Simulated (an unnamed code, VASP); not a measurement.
**One calculation of Zn3F, two programs**

```
Zn F
1.0
     0.00000    3.38312    3.38312
     3.38312    0.00000    3.38312
     3.38312    3.38312    0.00000
Zn F
3 1
Direct
  0.25000 0.25000 0.25000
  0.75000 0.75000 0.75000
  0.50000 0.50000 0.50000
  0.00000 0.00000 0.00000
```

Alike in both runs: task single point; functional PBE; k mesh 12 × 12 × 12; occupations gaussian, width 0.1 eV; no spin polarisation.

|  | VASP | unnamed code |
| --- | --- | --- |
| version | VASP 6.6.1 | unnamed code |
| potentials or method | VASP PAW PBE potentials, release 64 (Zn, F) | scalar-relativistic, plane waves, PAW |
| plane-wave cutoff (eV) | 520 | 420 |
| valence electrons in the cell | 43 | 43 |

```tsv
	VASP	unnamed code	unnamed code less VASP
gap on the k mesh at the Fermi level (eV)	none	none	-
pressure (GPa)	-6.8	-6.8	+0.01
```

A gap of «none» marks a metal or a gap that the smearing closes.

Caveats: an odd number of electrons without spin polarisation forces a metal; a magnetic or distorted state may lie lower.

Cost of the runs:

|  | VASP | unnamed code |
| --- | --- | --- |
| wall time | not given | 15 s |
| run on | 1 core | 1 thread |
| processor | Intel Xeon Platinum 8488C (Sapphire Rapids) | not recorded |
| launch command | `mpirun -np 1 vasp_std > vasp.out` | `dft run input.yaml --threads 1 --pin off --max-ram 1331MiB --backend cpu --events-out ev --progress --plain --runs-dir out` |

Each run was timed once on a host shared with other jobs, which can slow it. A run may also have computed things that aren't shown. The unnamed code was a development build. These times show the scale of the cost.
